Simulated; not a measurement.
## GdIn: frozen-core PAW against all-electron methods

```
Gd In
1.0
     3.79966    0.00000    0.00000
     0.00000    3.79966    0.00000
     0.00000    0.00000    3.79966
Gd In
1 1
Direct
  0.00000 0.00000 0.00000
  0.50000 0.50000 0.50000
```

Atom numbers follow the list: Gd1, In2.

The cell is the one relaxed in the Materials Project (mp-21005), not relaxed further here; entries there can be hypothetical.

Semilocal functionals without a Hubbard term describe localised f shells poorly; where the shell is localised, the real material differs.

Other magnetic orders may lie lower; this is the state that the run reached.

No spin–orbit coupling, which matters for the heavy atoms here.

Methods: DFT, PBEsol, PAW with the program's default frozen-core files, scalar-relativistic; DFT, PBEsol, all-electron PAW with datasets made for the crystal, scalar-relativistic; DFT, PBEsol, all-electron LAPW, scalar-relativistic.

For PAW: a Γ-centred 9×9×9 k mesh, Fermi–Dirac smearing of 0.05 eV, cutoff 420 eV, spin-polarised from start moments Gd1 7 μB; the PAW files were made with PBE, and the program remakes their frozen cores for this functional. The crystal-made all-electron datasets (AE datasets) take a cutoff of 280 eV at this cell. LAPW targets a basis error of 1 meV/atom. The runs share mesh, smearing and spin set-up. Plane-wave (PAW) pressures include the program's estimate of the Pulay term.

Stress and pressure are positive in compression.

Levels count from the Fermi level.

| quantity | PAW | AE datasets | LAPW |
| --- | --- | --- | --- |
| pressure (GPa) | -2.37 | -2.36 | -2.36 |
| moment of the cell (μB) | 7.204 | 7.203 | 7.203 |
| highest filled spin-up level at M (eV) | -0.703 | -0.701 | -0.701 |
| lowest empty spin-up level at M (eV) | 1.983 | 1.987 | 1.987 |
| highest filled spin-up level at Γ (eV) | -0.674 | -0.671 | -0.671 |
| lowest empty spin-up level at Γ (eV) | 3.129 | 3.129 | 3.129 |
| highest filled spin-up level at R (eV) | -2.383 | -2.383 | -2.383 |
| lowest empty spin-up level at R (eV) | 4.007 | 4.007 | 4.007 |

PAW's pressure differs from the LAPW value by about 0.01 GPa or less.

Run times: 3 timed runs behind this (inputs of 2 atoms) needed 23 to 51 s of wall time each, on one thread (processor not recorded). The program was a development build.
